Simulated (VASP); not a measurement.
# TbO2 under changes of volume

One of the cells (12.090 Å³/atom); the others are scaled copies at fixed shape and fractional positions:

```
CELL_PARAMETERS angstrom
0.00000 2.62729 2.62729
2.62729 0.00000 2.62729
2.62729 2.62729 0.00000
ATOMIC_POSITIONS crystal
Tb 0.00000 0.00000 0.00000
O 0.75000 0.75000 0.75000
O 0.25000 0.25000 0.25000
```

```yaml
Program: VASP 6.6.1
Functional: PBEsol
Potentials_or_basis: VASP PAW PBE potentials, release 64 (Tb, O)
Cutoff: 520 eV
k_mesh: 9 × 9 × 9
Occupations: fermi-dirac, width 0.05 eV
Spin: collinear spin, ferromagnetic start
Starting_moments: "[6.0, 0.0, 0.0] μB"
```

```csv
volume (Å³/atom),energy over the lowest point (meV/atom),pressure (GPa),gap on the mesh (eV)
11.142,60.57,20.2,0.31
11.379,34.57,14.6,0.30
11.616,16.30,9.7,0.29
12.090,0.00,1.4,0.27
12.327,?,?,?
12.564,6.18,-5.6,0.25
```

Problem. What does the run at 12.327 Å³/atom give?

Solution. Energy over the lowest point 0.56 meV/atom; pressure -2.4 GPa; gap on the mesh 0.26 eV.

Worked out: A Birch-Murnaghan fit of order 3 (a polynomial in V^(-2/3)) to the other rows has its minimum at 12.18 Å³/atom with B0 = V·E''(V) = 187 GPa and B' = 4.5. It gives 0.57 meV/atom at 12.327 Å³/atom, against the run's 0.56, and -dE/dV = -2.2 GPa, against -2.4. A straight line through the other rows of the gap, of slope -0.5 eV per unit of ln V, gives 0.26 eV, against the run's 0.26.

Energies are extrapolated to zero smearing.

Caveats: the magnetic or orbital state may not be the lowest; the PAW data sets were made with another functional, which shifts forces and pressure a little; spin-orbit coupling is left out, which moves the levels of the heavy elements; an odd mesh through Γ misses points on the zone boundary, where band edges often lie; without U or exact exchange the f levels are misplaced, which can shift volumes.

Time and hardware: 6 timed runs behind this (PBEsol equation of state; inputs of 3 atoms) needed 1.9 to 4.3 min of wall time each (median 2.5 min), on one MPI rank of Intel Xeon 6975P-C (Granite Rapids). Launch command: `mpirun -np 1 vasp_std > vasp.out`. The hosts were shared with other jobs.
